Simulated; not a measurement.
# Relaxing ScF3

These are results of an electronic-structure code, DFT r2SCAN, scalar-relativistic, plane waves, PAW, not measurements. Settings: 500 eV cutoff, 6×6×6 k-mesh, Gaussian smearing of 0.02 eV, no spin polarisation.

What was changed: biaxial strain in the a-b plane, c and atoms relaxed: +2.0 %.

Command:

```bash
dft run input.yaml --threads 1 --pin off --max-ram 2560MiB --backend cpu --events-out ev --progress --plain --runs-dir out
```

Input:

```yaml
crystal:
  lattice:
    - [4.1109157415, 0.0, 0.0]
    - [0.0, 4.1109157415, 0.0]
    - [0.0, 0.0, 3.9819458359]
  atoms:
    - { symbol: Sc, position: [0.0, 0.0, 0.0] }
    - { symbol: F, position: [0.5, 0.0, 0.0] }
    - { symbol: F, position: [0.0, 0.5, 0.0] }
    - { symbol: F, position: [0.0, 0.0, 0.5] }
basis:
  ecutwfc: 500
kpoints:
  mp_grid: { grid: [6, 6, 6] }
hamiltonian:
  xc: r2scan
scf:
  occupations: { method: gaussian, width: 0.02 }
output:
  forces: true
  stress: true
  eigenvalues: true
relax:
  adjacent_minimum: "off"
  f_tol: 0.008
  max_steps: 40
  cell: { stress_tol: 0.015, fix: [a, b, gamma] }
```

F is the free energy. Steps run on the plane waves of an earlier cell, but the last one, and at times one on the way, on a freshly chosen basis, so a repeated geometry can differ a little in energy. The held parts of the cell keep their stress, so P needn't end at zero.

Steps:

```csv
step,F − F(1) (eV),largest force component (eV/Å),V (Å³/atom),P (GPa)
1,0.0000,0.000,16.823,-2.35
2,-0.0037,0.000,16.916,-2.88
3,-0.0043,0.000,16.977,-3.22
4,-0.0043,0.000,16.981,-3.24
5,-0.0047,0.000,16.981,-3.24
```

Relaxed structure:

```yaml
crystal:
  lattice:
    - [4.11092, 0.00000, 0.00000]
    - [0.00000, 4.11092, 0.00000]
    - [0.00000, 0.00000, 4.01915]
  atoms:
    - { symbol: Sc, position: [0.00000, 0.00000, 0.00000] }
    - { symbol: F, position: [0.50000, 0.00000, 0.00000] }
    - { symbol: F, position: [0.00000, 0.50000, 0.00000] }
    - { symbol: F, position: [0.00000, 0.00000, 0.50000] }
```

It takes space group P4/mmm (No. 123, tetragonal). Conventional cell: a = 4.111 Å, b = 4.111 Å, c = 4.019 Å, α = 90.00°, β = 90.00°, γ = 90.00°. Sc (site symmetry 4/mmm) is surrounded by 6 F at 2.01 to 2.06 Å. F (site symmetry mmm) is surrounded by 2 Sc at 2.06 Å. Around F (site symmetry 4/mmm) lie 2 Sc at 2.01 Å.

The run converged. Time: 35 s on 1 thread of Arm Neoverse V1 (shared host), peak memory 0.48 GiB.